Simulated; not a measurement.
A sublattice moved along a line in ScAl

Theory: DFT r2SCAN, scalar-relativistic, plane waves, PAW. Cutoff 500 eV, Γ-centred 18×18×18 k-points, Gaussian smearing of 0.15 eV. No spin polarisation. Energies are free energies at this smearing, counted from the undisturbed cell; pressure is positive in compression.

Zero of the scan (relaxed at this level; with this scan's settings it stands at 0.1 GPa; it needn't be the usual structure):

```yaml
crystal:
  lattice:
    - [3.36910, 0.00000, 0.00000]
    - [0.00000, 3.36910, 0.00000]
    - [0.00000, 0.00000, 3.36910]
  atoms:
    - { symbol: Sc, position: [0.50000, 0.50000, 0.50000] }
    - { symbol: Al, position: [0.00000, 0.00000, 0.00000] }
```

Every Sc atom is moved by x along the Cartesian unit vector (-0.577, -0.577, -0.577); the cell and all other atoms stay fixed. The cell is metallic on the mesh throughout.

```csv
x (Å),ΔE (meV/cell),force along x on the moved atoms (eV/Å),pressure (GPa)
-0.5000,763.5,3.43,7.3
-0.2500,173.6,1.43,1.8
0.0000,0.0,0.00,0.1
0.1250,42.3,-0.68,0.5
0.3750,406.6,-2.32,4.1
```

Run times: 5 of the runs behind this (r2SCAN single point; inputs of 2 atoms) needed 3.8 to 16 s of wall time each (median 15 s), on one thread of AMD EPYC 9R45 (Zen 5). The hosts were shared, so the times are rough. The program was a development build.
